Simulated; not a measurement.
# NbN (P6_3/mmc), an elastic constant from a strain scan

All numbers below come from an electronic-structure code, DFT PBE, scalar-relativistic, plane waves, PAW. Cutoff 420 eV, Γ-centred 18×18×10 k-points, Gaussian smearing of 0.15 eV. No spin polarisation. Energies are free energies at this smearing, counted from the undisturbed cell; pressure is positive in compression.

Zero of the scan (relaxed at this level; this form isn't the usual structure):

```
CELL_PARAMETERS angstrom
2.98333 0.00000 0.00000
-1.49166 2.58364 0.00000
0.00000 0.00000 5.56874
ATOMIC_POSITIONS crystal
Nb 0.33333 0.66667 0.25000
Nb 0.66667 0.33333 0.75000
N 0.00000 0.00000 0.00000
N 0.00000 0.00000 0.50000
```

The cell is strained by ε times the Voigt pattern (0, 0, 0, 1, 0, 0) (xx, yy, zz, yz, xz, xy; engineering shear) with fractional coordinates fixed. The cell holds 4 atoms in V0 = 42.92 Å³. The stress column is τ = (1/V0) dE/dε, got from the stress tensor σ (compression positive) at each point as −det(1 + εP) σ : P(1 + εP)⁻¹, with P the pattern as a tensor.

```
      ε  ΔE (meV/atom)  τ (GPa)
-0.0875         49.195  -16.689
-0.0750         36.201  -14.351
-0.0625         25.172  -11.990
-0.0500         16.129   -9.613
-0.0375          9.084   -7.222
-0.0250          4.040   -4.821
-0.0125          1.010   -2.412
 0.0000          0.000    0.000
 0.0125          1.010    2.412
 0.0250          4.040    4.821
 0.0375          9.084    7.222
 0.0500         16.129    9.613
 0.0625         25.172   11.990
 0.0750         36.201   14.351
 0.0875         49.195   16.689
 0.1000              ?        ?
```

Which combination of elastic constants does this scan measure, and how large is it?

For small ε, τ = τ0 + Kε with K = pᵀCp, which for this pattern is C44 in the Cartesian frame shown. The parabola through τ at ε = -0.0125, 0 and 0.0125 has slope K = 193 GPa at zero. The energies per cell, E = NΔE, of the same two points give K = 2[E(ε₊)/ε₊ − E(ε₋)/ε₋]/[(ε₊ − ε₋)V0] = 193 GPa, in agreement. These are clamped-ion values.

Predict the withheld row at ε = 0.1000 from the harmonic law, and compare.

ΔE = V0(τ0 ε + Kε²/2)/N = 64.623 meV/atom and τ = 19.30 GPa. The calculation gives 64.135 meV/atom and 18.99 GPa, a miss of 0.8 % of the harmonic energy, so the harmonic law still holds here.

Forces appear on the atoms along this scan, and letting them relax would lower the energy and soften the response. In a metal these slopes depend on the k mesh and the smearing.

Cost: 9 runs of about 1.5 core-minutes in all, on AMD EPYC 9R45 (Zen 5) (shared hosts).